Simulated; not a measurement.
# LiYb2Cl5: a single-point run

Wanted: field gradients for LiYb2Cl5.

Program: an electronic-structure code. Level of theory: DFT, PBE, plane-wave PAW, default files, scalar-relativistic, frozen cores. These are calculated values, not measurements.

### Step 1. The structure to begin with

It takes space group C2/c (No. 15, monoclinic). The conventional cell has a = 15.162 Å, b = 6.486 Å, c = 7.074 Å, α = 90.00°, β = 95.45°, γ = 90.00°. Li (site symmetry -1) has 6 Cl at 2.48 to 2.61 Å as nearest neighbours. Yb (site symmetry 1) has 8 Cl at 2.72 to 3.11 Å as nearest neighbours. Cl (site symmetry 1) has 1 Li at 2.57 Å and 3 Yb at 2.72 to 3.11 Å as nearest neighbours. Around Cl (site symmetry 2) lie 4 Yb at 2.83 to 2.84 Å. Cl (site symmetry 1) is surrounded by 2 Li at 2.48 to 2.61 Å and 3 Yb at 2.80 to 3.06 Å.

Structure file:

```xyz
16
Lattice="7.5811 -3.2432 0.0000 7.5811 3.2432 0.0000 -0.6713 0.0000 7.0425" Properties=species:S:1:pos:R:3 pbc="T T T"
Li    3.7906   -1.6216    0.0000
Li    3.4549    1.6216    3.5212
Yb    5.7297   -1.7655    3.0337
Yb    5.3940    1.7655    6.5549
Yb    8.7612    1.7655    4.0088
Yb    9.0969   -1.7655    0.4875
Cl    5.8204    0.7626    4.0602
Cl    7.0776   -2.8260    5.2819
Cl    7.4133    2.8260    1.7606
Cl   11.3876    0.4746    4.8052
Cl    3.1034   -0.4746    2.2372
Cl   11.7232   -0.4746    1.2840
Cl    2.7677    0.4746    5.7585
Cl    8.6705   -0.7626    2.9823
Cl    6.1561   -0.7626    0.5390
Cl    8.3348    0.7626    6.5035
```

### Step 2. Input and run

Input file input.yaml:

```yaml
crystal:
  lattice:
    - [7.58112, -3.243197, 0.0]
    - [7.58112, 3.243197, 0.0]
    - [-0.671326, 0.0, 7.042472]
  atoms:
    - { symbol: Li, position: [0.5, 0.0, 0.0] }
    - { symbol: Li, position: [0.0, 0.5, 0.5] }
    - { symbol: Yb, position: [0.669145, 0.124786, 0.430774] }
    - { symbol: Yb, position: [0.124786, 0.669145, 0.930774] }
    - { symbol: Yb, position: [0.330855, 0.875214, 0.569226] }
    - { symbol: Yb, position: [0.875214, 0.330855, 0.069226] }
    - { symbol: Cl, position: [0.291827, 0.526977, 0.576532] }
    - { symbol: Cl, position: [0.935674, 0.064326, 0.75] }
    - { symbol: Cl, position: [0.064326, 0.935674, 0.25] }
    - { symbol: Cl, position: [0.708088, 0.854427, 0.682324] }
    - { symbol: Cl, position: [0.291912, 0.145573, 0.317676] }
    - { symbol: Cl, position: [0.854427, 0.708088, 0.182324] }
    - { symbol: Cl, position: [0.145573, 0.291912, 0.817676] }
    - { symbol: Cl, position: [0.708173, 0.473023, 0.423468] }
    - { symbol: Cl, position: [0.526977, 0.291827, 0.076532] }
    - { symbol: Cl, position: [0.473023, 0.708173, 0.923468] }
kpoints:
  mp_grid: { grid: [1, 1, 1] }
scf:
  occupations: { method: fermi_dirac, width: 0.02 }
  max_iter: 50
hamiltonian:
  xc: pbe
  pseudopotentials: { kind: paw, frozen_core: stored }
output:
  forces: true
  stress: true
  populations: true
  efg: { quadrupole_moments_barn: { Li: -0.0401, Yb: 2.8, Cl: -0.08112 } }
```

The run is started by

```console
$ dft run input.yaml --threads 1 --pin off --max-ram 3072MiB --backend cpu --events-out ev --progress --plain --runs-dir out
```

Log:

```text
Warning: RAYON_NUM_THREADS=1 ignored (pool sized by the plan → 1); use --threads N
Yb: projections on atomic orbitals take those of the free atom [Kr 4d10] 4f14 5s2 5p6 5d0 6s2, of charge +0.00 (hamiltonian.pseudopotentials.projection_atoms); the dataset's partial waves leave at most 1.5e-4 of an orbital's norm unspanned inside its sphere
Yb: output.efg is read without spin–orbit coupling, which moves field gradients at and beside such atoms by some per cent and up to a factor of two; PAW files take it under magnetization.noncollinear and magnetization.spin_orbit
Engine: dft, x86_64-unknown-linux-gnu
Pseudopotentials: kind: paw
Pseudopotential: Li, paw, valence charge 3, recommended cutoff 420 eV (normal), Li.paw
Pseudopotential: Yb, paw, valence charge 24, recommended cutoff 420 eV (normal), Yb.paw
Pseudopotential: Cl, paw, valence charge 7, recommended cutoff 420 eV (normal), Cl.paw
Functional definition: PBE
  parameter kappa = 0.804
  parameter beta = 0.06672455060314922
  exchange = pbe_x(kappa = kappa, mu = beta*pi^2/3)
  correlation = pbe_c(beta = beta)
Crystal: 16 atoms, lattice volume = 346.307 Å³
Basis set: ecut = 420 eV, 6743 PW (Γ), exchange–correlation on 120×120×96 points (8 copies of the dense FFT grid, shifted against one another)
Bands: 104, of which v1, the nominal top of the filled ones, is band 86 counted from 1 (85 counted from 0)
Symmetry: 4 space group operations
Space group: C2/c (ITA 15), of the structure as read, at distance tolerance 7.0e-5 Å
k-points: 1
Non-local potential: Li, projectors of the file, l = 0: 3, l = 1: 2, l = 2: 1
Non-local potential: Yb, projectors of the file, l = 0: 3, l = 1: 2, l = 2: 2, l = 3: 3
Non-local potential: Cl, projectors of the file, l = 0: 2, l = 1: 2, l = 2: 2
PAW form: soft (Blöchl's): semilocal exchange-correlation on the pseudo side does not see the compensation charge
PAW one-centre angular grid: Li, 110 points (default); XC on 64 Gauss nodes
PAW one-centre angular grid: Yb, 590 points (default); XC on 64 Gauss nodes
PAW one-centre angular grid: Cl, 110 points (default); XC on 64 Gauss nodes
Initial density: superposition of atomic densities (neutral atoms: chi_scale 0, normalization atom), corrected by the library's trained network
Initial wavefunctions: pseudopotential atomic-orbital guess
Functional: x = pbe(κ = 0.804, μ = 0.2195149727645171), c = pbe(β = 0.06672455060314922)
SCF iter   1: F=—  HF=-66417.838583 eV  |F-HF|=—  |Δ(HF+E_count)|=         —  Δρ=3.84e-3  dr2=2.99e-2  ethr=1.77e-3  ⟨swp⟩=7.0  Hψ=453  notcnv=0
preconditioner: auto → Resta (q_TF=auto, 2.428 Å⁻¹)  ε∞=6.2  [insulator: Δε(μ)=1.310 eV  Ē_g=11.031 eV  σ=0.020 eV  W_gap=1.00  n_scr=84 (ndim 8)  ℏωp=25.2 eV  f_vac=0.027  D(μ)=0.00/eV (n_scr^D=0)  ε∞_Penn≈6.2]
SCF iter   2: F=—  HF=-66417.795407 eV  |F-HF|=—  |Δ(HF+E_count)|=   4.32e-2  Δρ=1.88e-3  dr2=5.27e-3  ethr=1.74e-5  ⟨swp⟩=3.0  Hψ=218  notcnv=0  defer=12
SCF iter   3: F=—  HF=-66417.786946 eV  |F-HF|=—  |Δ(HF+E_count)|=   8.46e-3  Δρ=1.75e-3  dr2=8.84e-3  ethr=3.06e-6  ⟨swp⟩=3.0  Hψ=218  notcnv=0  defer=12
SCF iter   4: F=—  HF=-66417.781707 eV  |F-HF|=—  |Δ(HF+E_count)|=   5.24e-3  Δρ=4.69e-4  dr2=5.94e-4  ethr=3.06e-6  ⟨swp⟩=3.0  Hψ=192  notcnv=0  defer=12
SCF iter   5: F=—  HF=-66417.781946 eV  |F-HF|=—  |Δ(HF+E_count)|=   2.39e-4  Δρ=1.21e-4  dr2=7.47e-5  ethr=3.46e-7  ⟨swp⟩=2.0  Hψ=178  notcnv=0  defer=12
SCF iter   6: F=—  HF=-66417.782307 eV  |F-HF|=—  |Δ(HF+E_count)|=   3.61e-4  Δρ=6.83e-5  dr2=1.69e-5  ethr=4.34e-8  ⟨swp⟩=2.0  Hψ=178  notcnv=0  defer=12
SCF iter   7: F=—  HF=-66417.782285 eV  |F-HF|=—  |Δ(HF+E_count)|=   2.16e-5  Δρ=1.42e-5  dr2=1.12e-6  ethr=9.84e-9  ⟨swp⟩=2.0  Hψ=172  notcnv=0  defer=12
SCF iter   8: F=—  HF=-66417.782286 eV  |F-HF|=—  |Δ(HF+E_count)|=   4.89e-7  Δρ=7.11e-6  dr2=2.50e-7  ethr=6.51e-10  ⟨swp⟩=2.0  Hψ=178  notcnv=0  defer=12
SCF iter   9: F=-66417.782286 eV  HF=-66417.782286 eV  |F-HF|=1.09e-8  |Δ(HF+E_count)|=   2.07e-8  Δρ=3.77e-6  dr2=3.49e-8  ethr=5.81e-11  ⟨swp⟩=13.0  Hψ=706  notcnv=0
SCF 1 converged in 9 iterations: F = -66417.782286 eV  dr2 = 3.49e-8
SCF converged after 9 iterations
Free energy (F): -66417.782286 eV
Harris-Foulkes:  -66417.782286 eV  (|F-HF|=1.09e-8)
Internal energy: -66417.782286 eV  (E = F + TS)
E sigma→0 (E₀):  -66417.782286 eV
Fermi energy:    10.127450 eV
--- Per-component energies (eV) ---
  E_band       = -244.733900
  E_kinetic    = 3074.017719
  E_local      = -30390.891683  (includes V_loc(G=0)·N_el)
  E_nonlocal   = 2475.506424
  E_hartree    = 13120.335271
  E_xc         = -1748.349411
  E_vxc        = -2064.920592  (∫ρ·V_xc dr)
  E_paw        = -36084.324734  (= ΣΔE_a)
  E_vpaw       = 420.863728  (= ΣTr[D̂ρ^β])
  E_aug_tail   = 0.000929  (compensation charges beyond the density's cutoff)
  E_ewald      = -16864.076802
  E_smearing   = -0.000000  (= −TS)
  E_closure    = 0.000000  (closes the sum)
  Σ components = -66417.782286   (vs F -66417.782286, Δ=0.00e0)
--- Forces (eV/Å), atoms counted from 1 ---
  atom   1  Li     0.00000000     0.00000000    -0.00000000
  atom   2  Li     0.00000000     0.00000000     0.00000000
  atom   3  Yb     0.02294099     0.02954309     0.05651030
  atom   4  Yb     0.02294099    -0.02954309     0.05651030
  atom   5  Yb    -0.02294099    -0.02954309    -0.05651030
  atom   6  Yb    -0.02294099     0.02954309    -0.05651030
  atom   7  Cl    -0.14762162     0.02561521    -0.13842810
  atom   8  Cl    -0.00000000     0.19045396    -0.00000000
  atom   9  Cl     0.00000000    -0.19045396     0.00000000
  atom  10  Cl     0.11316134     0.07863566    -0.05339478
  atom  11  Cl    -0.11316134    -0.07863566     0.05339478
  atom  12  Cl     0.11316134    -0.07863566    -0.05339478
  atom  13  Cl    -0.11316134     0.07863566     0.05339478
  atom  14  Cl     0.14762162    -0.02561521     0.13842810
  atom  15  Cl    -0.14762162    -0.02561521    -0.13842810
  atom  16  Cl     0.14762162     0.02561521     0.13842810
  max |Σ_I F_I| component: 2.78e-17 eV/Å
--- Stress (GPa, compression-positive) ---
        1.727348      -0.000000      -0.028275
       -0.000000       1.285696      -0.000000
       -0.028276      -0.000000       3.060322
  P = ⅓ Tr σ = 2.0245 GPa (20.245 kbar)
--- PAW observables at the nuclei: V_zz in 10²¹ V/m², potentials from the cell's mean, atoms counted from 1 ---
  atom   1  Li V_zz =    +0.060088   η = 0.5415   by run symmetry: allowed   C_q = -0.0583 MHz
            electrostatic potential = -169.206965 V   contact ρ = none
  atom   2  Li V_zz =    +0.060088   η = 0.5415   by run symmetry: allowed   C_q = -0.0583 MHz
            electrostatic potential = -169.206965 V   contact ρ = none
  atom   3  Yb V_zz =    +8.535849   η = 0.8774   by run symmetry: allowed   C_q = +577.9086 MHz
            electrostatic potential = -13557.748213 V   contact ρ = none
  atom   4  Yb V_zz =    +8.535849   η = 0.8774   by run symmetry: allowed   C_q = +577.9086 MHz
            electrostatic potential = -13557.748213 V   contact ρ = none
  atom   5  Yb V_zz =    +8.535849   η = 0.8774   by run symmetry: allowed   C_q = +577.9086 MHz
            electrostatic potential = -13557.748213 V   contact ρ = none
  atom   6  Yb V_zz =    +8.535849   η = 0.8774   by run symmetry: allowed   C_q = +577.9086 MHz
            electrostatic potential = -13557.748213 V   contact ρ = none
  atom   7  Cl V_zz =    -3.199300   η = 0.3669   by run symmetry: allowed   C_q = +6.2753 MHz
            electrostatic potential = -1777.059158 V   contact ρ = none
  atom   8  Cl V_zz =    +2.022129   η = 0.5983   by run symmetry: allowed   C_q = -3.9664 MHz
            electrostatic potential = -1776.853453 V   contact ρ = none
  atom   9  Cl V_zz =    +2.022129   η = 0.5983   by run symmetry: allowed   C_q = -3.9664 MHz
            electrostatic potential = -1776.853453 V   contact ρ = none
  atom  10  Cl V_zz =    -3.014011   η = 0.4772   by run symmetry: allowed   C_q = +5.9119 MHz
            electrostatic potential = -1776.957855 V   contact ρ = none
  atom  11  Cl V_zz =    -3.014011   η = 0.4772   by run symmetry: allowed   C_q = +5.9119 MHz
            electrostatic potential = -1776.957855 V   contact ρ = none
  atom  12  Cl V_zz =    -3.014011   η = 0.4772   by run symmetry: allowed   C_q = +5.9119 MHz
            electrostatic potential = -1776.957855 V   contact ρ = none
  atom  13  Cl V_zz =    -3.014011   η = 0.4772   by run symmetry: allowed   C_q = +5.9119 MHz
            electrostatic potential = -1776.957855 V   contact ρ = none
  atom  14  Cl V_zz =    -3.199300   η = 0.3669   by run symmetry: allowed   C_q = +6.2753 MHz
            electrostatic potential = -1777.059158 V   contact ρ = none
  atom  15  Cl V_zz =    -3.199300   η = 0.3669   by run symmetry: allowed   C_q = +6.2753 MHz
            electrostatic potential = -1777.059158 V   contact ρ = none
  atom  16  Cl V_zz =    -3.199300   η = 0.3669   by run symmetry: allowed   C_q = +6.2753 MHz
            electrostatic potential = -1777.059158 V   contact ρ = none
--- Band table (eV) ---
  k-point 0: bands = ["-42.2147", "-42.2138", "-42.2138", "-42.2137", "-38.3924", "-38.3923", "-14.8621", "-14.8463", "-14.8424", "-14.8253", "-14.8163", "-14.8070", "-14.7952", "-14.7823", "-14.7810", "-14.7796", "-14.7746", "-14.7466", "-8.4364", "-7.8485", "-7.7641", "-7.6504", "-7.6421", "-7.5842", "-7.5698", "-7.5558", "-7.5491", "-7.5137", "2.2071", "2.4655", "2.4707", "2.5760", "2.6663", "2.7452", "2.9467", "2.9617", "2.9866", "3.0028", "3.3484", "3.6071", "3.6318", "3.6444", "3.8716", "4.0495", "4.1508", "4.1546", "4.2439", "4.2783", "4.2965", "4.5207", "4.5535", "4.5876", "4.7794", "4.7900", "4.8315", "4.9771", "5.0219", "5.3158", "9.3907", "9.3939", "9.3961", "9.4019", "9.4024", "9.4082", "9.4097", "9.4156", "9.4246", "9.4248", "9.4298", "9.4334", "9.4357", "9.4422", "9.4470", "9.4476", "9.4559", "9.4584", "9.4592", "9.4630", "9.4635", "9.4643", "9.4663", "9.4669", "9.4856", "9.4879", "9.4881", "9.5010", "10.7258", "11.7211", "11.7987", "11.9832", "12.0487", "12.1781", "12.4639", "12.5376", "12.6091", "12.6520", "12.7022", "12.7870", "12.8063", "13.0228", "13.2960", "13.3201", "13.5232", "13.6989"]
--- Löwdin populations: 16 sites ---
  site symbol       q [e]
     0     Li      2.2691
     1     Li      2.2691
     2     Yb     23.6467
     3     Yb     23.6467
     4     Yb     23.6467
     5     Yb     23.6467
     6     Cl      7.2514
     7     Cl      7.1338
     8     Cl      7.1338
     9     Cl      7.3050
    10     Cl      7.3050
    11     Cl      7.3050
    12     Cl      7.3050
    13     Cl      7.2514
    14     Cl      7.2514
    15     Cl      7.2514
  spilling = 0.002220 (of n_electrons = 172.000000)
```

Wall time 1.7 s (1 thread of AMD EPYC 9R45 (Zen 5), shared host); peak memory 0.55 GiB.

### Step 3. Can this be trusted?

The program finished normally, with warnings (gradients without spin orbit). That alone doesn't make the input a sound one.

Look at the input: kpoints.mp_grid.grid is [1, 1, 1]. The zone is sampled at a single point, which suits only large cells or molecules.

Run again and compare: set kpoints.mp_grid.grid to [5, 5, 4].

### Step 4. A check with that setting changed

Besides the cure, the input differs in scf.max_iter.

input.yaml: that of step 2 with these lines changed.

```diff
@@ -23,6 +23,5 @@
 kpoints:
-  mp_grid: { grid: [1, 1, 1] }
+  mp_grid: { grid: [5, 5, 4] }
 scf:
   occupations: { method: fermi_dirac, width: 0.02 }
-  max_iter: 50
 hamiltonian:
```

The run is started by

```console
$ dft run input.yaml --threads 1 --pin off --max-ram 3072MiB --backend cpu --events-out ev --progress --plain --runs-dir out
```

Excerpt of the output:

```text
[...]
Basis set: ecut = 420 eV, 6743 PW (Γ), exchange–correlation on 120×120×96 points (8 copies of the dense FFT grid, shifted against one another)
[...]
k-points: 33 of 100
[...]
SCF iter   1: F=—  HF=-66418.357144 eV  |F-HF|=—  |Δ(HF+E_count)|=         —  Δρ=3.84e-3  dr2=3.18e-2  ethr=1.77e-3  ⟨swp⟩=7.7  Hψ=14836  notcnv=0  defer=35
preconditioner: auto → Resta (q_TF=auto, 2.428 Å⁻¹)  ε∞=6.2  [insulator: Δε(μ)=1.302 eV  Ē_g=11.072 eV  σ=0.020 eV  W_gap=1.00  n_scr=84 (ndim 8)  ℏωp=25.2 eV  f_vac=0.027  D(μ)=0.00/eV (n_scr^D=0)  ε∞_Penn≈6.2]
SCF iter   2: F=—  HF=-66418.319796 eV  |F-HF|=—  |Δ(HF+E_count)|=   3.73e-2  Δρ=2.22e-3  dr2=6.70e-3  ethr=1.85e-5  ⟨swp⟩=4.0  Hψ=7448  notcnv=0  defer=389
[...]
SCF iter   8: F=—  HF=-66418.299892 eV  |F-HF|=—  |Δ(HF+E_count)|=   3.95e-7  Δρ=5.24e-6  dr2=1.48e-7  ethr=4.55e-10  ⟨swp⟩=2.0  Hψ=5828  notcnv=0  defer=389
SCF iter   9: F=-66418.299892 eV  HF=-66418.299892 eV  |F-HF|=6.69e-10  |Δ(HF+E_count)|=   3.37e-8  Δρ=1.74e-6  dr2=8.11e-9  ethr=5.81e-11  ⟨swp⟩=13.2  Hψ=22534  notcnv=0
[...]
SCF converged after 9 iterations
Free energy (F): -66418.299892 eV
[...]
E sigma→0 (E₀):  -66418.299892 eV
Fermi energy:    10.174114 eV
[...]
  P = ⅓ Tr σ = 1.7967 GPa (17.967 kbar)
[...]
```

It took 32 s on 1 thread of AMD EPYC 9R45 (Zen 5), shared host; peak memory 1.1 GiB.

The printed gradients, by site:

| site | atoms | first shell | V_zz (10²¹ V/m²) | η | C_Q (MHz) |
| --- | --- | --- | --- | --- | --- |
| Li | 1, 2 | 6 Cl at 2.48–2.61 Å | -0.051 | 0.77 | 0.049 (⁷Li) |
| Yb | 3, 4, 5, 6 | 8 Cl at 2.72–3.11 Å | -8.06 | 0.95 | -546 (¹⁷³Yb) |
| Cl7 | 7, 14, 15, 16 | 1 Li at 2.57 Å, 3 Yb at 2.72–3.11 Å | -3.06 | 0.83 | 6.00 (³⁵Cl) |
| Cl8 | 8, 9 | 4 Yb at 2.83–2.84 Å | 2.97 | 0.61 | -5.82 (³⁵Cl) |
| Cl10 | 10, 11, 12, 13 | 2 Li at 2.48–2.61 Å, 3 Yb at 2.80–3.06 Å | -2.91 | 0.26 | 5.72 (³⁵Cl) |

V_zz is the principal component of the electric field gradient with the largest magnitude, η = (V_xx − V_yy)/V_zz and C_Q = eQV_zz/h. Quadrupole moments are those of Pyykkö's year-2017 table.

```csv
run,ending,energy change,pressure (GPa),gap (eV),force (eV/Å),cycles,time
first try,converged,+32.4 meV/atom,2.0,1.22,0.20,9,1.7 s
second try,converged,0,1.8,1.19,0.11,9,32 s
```

### Step 5. Summary of results

| quantity | value |
| --- | --- |
| first try | converged, 9 SCF cycles |
| fault in the input | one k-point |
| second try | converged, 9 SCF cycles |
| energy (zero set by the potentials) | -66418.2999 eV |
| pressure | 1.80 GPa |
| gap on the mesh | 1.19 eV |
| largest force | 0.106 eV/Å |
| largest V_zz in size | 8.06 × 10²¹ V/m² at Yb |

In words: Both runs converge, but the first lies +32.4 meV/atom from the second; on mending, the gap on the mesh goes from 1.22 to 1.19 eV, the largest force goes from 0.20 to 0.11 eV/Å. The second, on usual settings, is the one to trust of the two, though its own convergence isn't tested here. The largest force in the second run is 0.106 eV/Å, so the atoms are not at their relaxed places.

The gaps are Kohn-Sham values of a semilocal functional, not quasiparticle or optical gaps. Such gaps usually fall short of the measured ones.
